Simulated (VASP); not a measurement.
Te2W, 3 atoms in the cell. The cell holds a slab with vacuum, 3 atoms: a = 3.561 Å, b = 3.561 Å, c = 17.382 Å, α = 90.00°, β = 90.00°, γ = 120.00°. 

```yaml
Program: VASP 6.6.1
Task: single point
Functional: PBE
Potentials_or_basis: VASP PAW PBE potentials, release 64 (Te, W_sv)
Cutoff: 520 eV
k_mesh: 8 × 8 × 2
Occupations: fermi-dirac, width 0.05 eV
Spin: no spin polarisation
Dipole_correction: no
Further_INCAR_settings: ALGO = Normal; EDIFF = 1e-07; NBANDS = 20
```

Potentials or basis: VASP PAW PBE potentials, release 64 (Te, W_sv).

Launch:

```sh
$ cat potpaw_PBE.64/Te/POTCAR potpaw_PBE.64/W_sv/POTCAR > POTCAR
$ mpirun -np 1 vasp_std > vasp.out
```

Hardware: 1 thread of Intel(R) Xeon(R) Platinum 8488C (Sapphire Rapids), with other jobs on the host.

**Question.** How long does it take, and how much memory?

**Answer.** Wall time 100 s on 1 thread of Intel(R) Xeon(R) Platinum 8488C (Sapphire Rapids) (shared host), peak memory 0.33 GiB. Counts: scf iterations 22, k points 20.
